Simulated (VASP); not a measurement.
# AgI (P4/nmm) in VASP: notebook, part 2 of 2

VASP 6.6.1. The steps go on from the part before.

**3. Single point, PBEsol**

This run uses another cell than the first one, of 33.22 Å³/atom, 1.058 times its volume.

INCAR

```
PREC = Accurate
ENCUT = 520
EDIFF = 1E-7
ISMEAR = 0
SIGMA = 0.1
LREAL = False
LASPH = True
NELM = 100
ALGO = Normal
ISIF = 2
LWAVE = False
LCHARG = False
GGA = PS
NBANDS = 26
```

KPOINTS

```
Automatic mesh
0
Gamma
  4 4 2
```

POSCAR

```
AgI
1.0
    4.4713877300      0.0000000000      0.0000000000
    0.0000000000      4.4713877300      0.0000000000
    0.0000000000      0.0000000000      6.6454011000
Ag I
2 2
Direct
    0.0000000000      0.0000000000      0.0000000000
    0.5000000000      0.5000000000      0.0000000000
    0.0000000000      0.5000000000      0.7208167600
    0.5000000000      0.0000000000      0.2791832400
```

Potentials or basis: VASP PAW PBE potentials, release 64 (Ag, I).

Launch:

```sh
$ cat potpaw_PBE.64/Ag/POTCAR potpaw_PBE.64/I/POTCAR > POTCAR
$ mpirun -np 1 vasp_std > vasp.out
```

OUTCAR:

```text
PREC = Accurate
   ENCUT = 520
   EDIFF = 1E-7
   ISMEAR = 0
   LREAL = False
   LASPH = True
   NELM = 100
   ISIF = 2
   GGA = PS

 ion  position               nearest neighbor table
   1  0.000  0.000  0.000-   3 2.91   4 2.91   3 2.91   4 2.91   2 3.16   2 3.16   2 3.16   2 3.16

   2  0.500  0.500  0.000-   3 2.91   4 2.91   4 2.91   3 2.91   1 3.16   1 3.16   1 3.16   1 3.16

   3  0.000  0.500  0.721-   1 2.91   2 2.91   1 2.91   2 2.91
   4  0.500  0.000  0.279-   1 2.91   2 2.91   2 2.91   1 2.91

  LATTYP: Found a simple tetragonal cell.
 ALAT       =     4.4713877300
 C/A-ratio  =     1.4862055141

  Lattice vectors:

 A1 = (   4.4713877300,   0.0000000000,   0.0000000000)
 A2 = (   0.0000000000,   4.4713877300,   0.0000000000)
 A3 = (   0.0000000000,   0.0000000000,   6.6454011000)

Analysis of symmetry for initial positions (statically):
=====================================================================
 Subroutine PRICEL returns:
 Original cell was already a primitive cell.

 Routine SETGRP: Setting up the symmetry group for a
 simple tetragonal supercell.

 Subroutine GETGRP returns: Found 16 space group operations
 (whereof  8 operations were pure point group operations)
 out of a pool of 16 trial point group operations.

The static configuration has the point symmetry D_2d.
 The point group associated with its full space group is D_4h.

Analysis of symmetry for dynamics (positions and initial velocities):
=====================================================================
 Subroutine PRICEL returns:
 Original cell was already a primitive cell.

 Routine SETGRP: Setting up the symmetry group for a
 simple tetragonal supercell.

 Subroutine GETGRP returns: Found 16 space group operations
 (whereof  8 operations were pure point group operations)
 out of a pool of 16 trial point group operations.

The dynamic configuration has the point symmetry D_2d.
[... 110 lines left out ...]
     AMIX     =   0.40;   BMIX     =  1.00
     AMIX_MAG =   1.60;   BMIX_MAG =  1.00
  volume/ion in A,a.u.               =      33.22       224.15
  Fermi-wavevector in a.u.,A,eV,Ry     =   1.059352  2.001885 15.268827  1.122227
  Thomas-Fermi vector in A             =   2.194695
   LORBIT       =      0    0 simple, 1 ext, 2 COOP (PROOUT), +10 PAW based schemes
   GGA     = PS    functional components
   LHFCALC =     F    Hartree Fock is set to
   AEXX    =    0.0000 exact exchange contribution
   IVDW    =     0    specifies the selected vdW correction
   LEPSILON=     F    determine dielectric tensor
   LRPA    =     F    only Hartree local field effects (RPA)
 non-spin polarized calculation
 Gauss-broadening in eV      SIGMA  =   0.10
  energy-cutoff  :      520.00
  volume of cell :      132.86
 maximum number of plane-waves:      3596
 NGX is ok and might be reduce to    36
   NGX = 17   NGY = 17   NGZ = 25

 number of electron      35.9999996 magnetization

 Free energy of the ion-electron system (eV)
  ---------------------------------------------------
  ext. energy  EPLUGINS =         0.00000000
  ---------------------------------------------------
  free energy    TOTEN  =       -10.84606391 eV

  energy without entropy =      -10.84606391  energy(sigma->0) =      -10.84606391

 E-fermi :   3.5551     XC(G=0):  -8.8187

 val. band max:        3.0950633094   @ k =   0.0000   0.0000   0.0000
 cond. band min:       4.4491289106   @ k =   0.0000   0.0000   0.0000
 fundamental gap:      1.3540656012
 Fermi energy:         3.5551360226

 k-point     1 :       0.0000    0.0000    0.0000
  band No.  band energies     occupation
      1      -9.4973      2.00000
      2      -9.0677      2.00000
      3      -1.6828      2.00000
      4      -1.1803      2.00000
      5      -1.0194      2.00000
      6      -1.0194      2.00000
[... 337 lines left out ...]
     25       9.9161      0.00000
     26       9.9161      0.00000

------------------------ aborting loop because EDIFF is reached ----------------------------------------

  FORCE on cell =-STRESS in cart. coord.  units (eV):
  Direction    XX          YY          ZZ          XY          YZ          ZX
  --------------------------------------------------------------------------------------
  -------------------------------------------------------------------------------------
  Total       -1.6214118     -1.6214118     -1.5856579      0.0000000      0.0000000      0.0000000
  in kB      -19.5523088    -19.5523088    -19.1211589      0.0000000      0.0000000      0.0000000
  external PRESSURE =     -19.4085921 kB  Pullay stress =       0.0000000 kB

 VOLUME and BASIS-vectors are now :
 -----------------------------------------------------------------------------
  energy-cutoff  :      520.00
  volume of cell :      132.86
      direct lattice vectors                 reciprocal lattice vectors
     4.471387730  0.000000000  0.000000000     0.223644215  0.000000000  0.000000000
     0.000000000  4.471387730  0.000000000     0.000000000  0.223644215  0.000000000
     0.000000000  0.000000000  6.645401100     0.000000000  0.000000000  0.150480006

 POSITION                                       TOTAL-FORCE (eV/Angst)
 -----------------------------------------------------------------------------------
      0.00000      0.00000      0.00000         0.000000     -0.000000      0.000000
      2.23569      2.23569      0.00000         0.000000      0.000000      0.000000
      0.00000      2.23569      4.79012         0.000000      0.000000      0.360148
      2.23569      0.00000      1.85528         0.000000     -0.000000     -0.360148
 -----------------------------------------------------------------------------------
    total drift:                                0.000000      0.000000     -0.000000

  FREE ENERGIE OF THE ION-ELECTRON SYSTEM (eV)
  ---------------------------------------------------
  free  energy   TOTEN  =       -10.8460639100 eV

  energy  without entropy=      -10.8460639100  energy(sigma->0) =      -10.84606391
```

stdout:

```text
POSCAR found type information on POSCAR AgI
 POSCAR found :  2 types and       4 ions
 scaLAPACK will be used
 -----------------------------------------------------------------------------
|                                                                             |
|                                                                             |
|     You enforced a specific xc type in the INCAR file but a different       |
|     I HOPE YOU KNOW WHAT YOU ARE DOING!                                     |
|                                                                             |
 -----------------------------------------------------------------------------

 LDA part: xc-table for (Slater+PW92), standard interpolation
 POSCAR, INCAR and KPOINTS ok, starting setup
 FFT: planning ... GRIDC
 FFT: planning ... GRID_SOFT
 FFT: planning ... GRID
 WAVECAR not read
 entering main loop
```

Run time: 31 s. Hardware: 1 thread of Intel Xeon 6975P-C (Granite Rapids), shared host; peak memory 0.24 GiB.

Results:

```yaml
Free_energy: -10.8461 eV
Pressure: -1.9 GPa
Largest_force: 0.360 eV/Å
Band_gap_on_the_k_mesh: 1.35 eV, direct
```

Forces in eV/Å, atoms in the order of the input:
```
Ag   0.000  0.000  0.000
Ag   0.000  0.000  0.000
I    0.000  0.000  0.360
I    0.000  0.000 -0.360
```

Caveat: the k mesh is coarse (spacing up to 0.47 Å⁻¹), so the values aren't converged; the PAW data sets were made with another functional, which shifts forces and pressure a little; spin-orbit coupling is left out, which moves the levels of the heavy elements; this functional lacks dispersion, which binds the layers, so the pressure and a relaxed spacing across them are unreliable. PBEsol gaps usually lie below the measured ones, often by a third to a half.
